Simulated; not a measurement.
**Sensitivity of the gradients in WCl6 to the input**

This input was run with an electronic-structure code:

```yaml
crystal:
  lattice:
    - [3.044, 1.7574542194, 5.56]
    - [-3.044, 1.7574542194, 5.56]
    - [0.0, -3.5149084388, 5.56]
  atoms:
    - { symbol: W, position: [0.0, 0.0, 0.0] }
    - { symbol: Cl, position: [0.3866280817, 0.0821313668, 0.7700803069] }
    - { symbol: Cl, position: [0.7700803069, 0.3866280817, 0.0821313668] }
    - { symbol: Cl, position: [0.0821313668, 0.7700803069, 0.3866280817] }
    - { symbol: Cl, position: [0.6133719183, 0.9178686332, 0.2299196931] }
    - { symbol: Cl, position: [0.2299196931, 0.6133719183, 0.9178686332] }
    - { symbol: Cl, position: [0.9178686332, 0.2299196931, 0.6133719183] }
kpoints:
  mp_grid: { grid: [6, 6, 6] }
scf:
  occupations: { method: fermi_dirac, width: 0.02 }
  mixing: { algorithm: anderson, beta: 0.7, ndim: 4 }
hamiltonian:
  xc: rpbe
  pseudopotentials: { kind: paw }
  hubbard: { sites: [{ species: W, l: d, u_eff: 6.0 }], double_counting: fll }
output:
  forces: true
  stress: true
  populations: true
  efg:
    quadrupole_moments_barn: { Cl: -0.08112 }
    contact_densities: true
```

It converged. Of its output the block on the nuclei alone is shown, without the SCF iterations, energies, forces and stress (one atom of each set):

```
--- PAW observables at the nuclei: V_zz in 10²¹ V/m², potentials from the cell's mean, atoms counted from 1 ---
  atom   1  W  V_zz =    -0.192613   η = 0.0000   by run symmetry: allowed
            electrostatic potential = -14793.982295 V   contact ρ = 8827402.488898 e/Å³
  atom   2  Cl V_zz =   +12.333982   η = 0.0306   by run symmetry: allowed   C_q = -24.1928 MHz
            electrostatic potential = -1773.667534 V   contact ρ = 24118.001726 e/Å³
```

Task: Can these gradients be trusted, and how do they compare with a run on standard settings?

Result: As results of these settings, within the limits told below. Against the standard input the change is `scf.mixing.algorithm`: not typed → anderson; `scf.mixing.beta`: not typed → 0.7; `scf.mixing.ndim`: not typed → 4; `hamiltonian.hubbard`: not typed → {sites: [{species: W, l: d, u_eff: 6.0}], double_counting: fll}; `hamiltonian.xc`: pbe → rpbe. A site carries the number of its first atom; V_zz in 10²¹ V/m².

```
site  atom  V_zz standard  η standard  V_zz here  η here
   W     1          -0.12        0.00      -0.19    0.00
  Cl     2           9.76        0.05      12.33    0.03
```

The largest change of V_zz is on Cl, from 9.76 to 12.33. In per cent, |V_zz| changes by +26 on Cl (all sites that start above 0.5).

On the reference run: Without spin–orbit coupling the gradients at and beside W can be off by some per cent, at some sites by more.

Run times: of two timed runs behind this (inputs of 7 atoms), the shorter took 20 s of wall time and the longer 54 s, on one thread of Arm Neoverse V2. Launch command: `dft run input.yaml --threads 1 --pin off --max-ram 3072MiB --backend cpu --events-out ev --progress --plain --runs-dir out`. The hosts were shared, and the program was a development build.
